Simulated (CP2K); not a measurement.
Runs of CP2K 2026.2 on W. Symmetry: Im-3m, No. 229, cubic system. The conventional cell has a = 3.165 Å, b = 3.165 Å, c = 3.165 Å, α = 90.00°, β = 90.00°, γ = 90.00°. W (site symmetry m-3m) is surrounded by 8 W at 2.74 Å. 

```csv
task,level,potentials or basis,cell,k mesh,smearing,EPS_DEFAULT,k points reduced by the point group,NGRIDS,basis sets,potentials,gap on the mesh (eV),pressure (GPa),relaxed volume (Å³/atom)
band structure,TB-mBJ,POTENTIAL_UZH W GTH-PBE-q14; TZVP-MOLOPT-PBE-GTH basis,as given,12 × 12 × 12,fermi-dirac 0.0259 eV,1.0E-10,yes,4,W TZVP-MOLOPT-PBE-GTH-q14,W GTH-PBE-q14 of POTENTIAL_UZH,none,-,-
relaxation of cell and atoms,revPBE,POTENTIAL_UZH W GTH-PBE-q14; TZVP-MOLOPT-PBE-GTH basis,relaxed,9 × 9 × 9,fermi-dirac 0.05 eV,1.0E-9,-,5,W TZVP-MOLOPT-PBE-GTH-q14,W GTH-PBE-q14 of POTENTIAL_UZH,none,0.0,16.11
band structure,PBE,POTENTIAL_UZH W GTH-PBE-q14; TZVP-MOLOPT-PBE-GTH basis,as given,12 × 12 × 12,fermi-dirac 0.05 eV,1.0E-9,yes,4,W TZVP-MOLOPT-PBE-GTH-q14,W GTH-PBE-q14 of POTENTIAL_UZH,none,(a),-
relaxation of cell and atoms,LDA,POTENTIAL_UZH W GTH-PBE-q14; TZVP-MOLOPT-PBE-GTH basis,relaxed,9 × 9 × 9,fermi-dirac 0.05 eV,1.0E-9,-,4,W TZVP-MOLOPT-PBE-GTH-q14,W GTH-PBE-q14 of POTENTIAL_UZH,none,0.0,15.49
```

Alike in all rows: no spin polarisation.

**Question.** Estimate the missing entries.

**Answer.** (a) 3.6.

Caveats: the basis of atomic orbitals isn't converged, which shifts pressures, moduli and gaps; the potentials were made for another functional, which shifts forces and pressure (some runs); the run breaks the cell's symmetry a little (some runs); this is a model potential without an energy functional, so only levels have meaning (some runs).

A k mesh can miss the band edges, and the runs leave out spin-orbit coupling on W.

A gap of «none» marks a metal or a gap under the smearing width.

Not every run made on this cell is shown here.

Wall time of the runs: PBE band structure, 76 s on 2 threads; TB-mBJ band structure, 2.3 min on 2 threads; LDA cell relaxation, 4.3 min on one thread; revPBE cell relaxation, 5.2 min on one thread. They ran on various Arm Neoverse and Intel Xeon processors. Launch command of the longest: `OMP_NUM_THREADS=1 cp2k.psmp -i w_vcrelax.inp -o w_vcrelax.out`. This isn't a like-for-like benchmark. The hosts were shared with other jobs, which can slow a run.
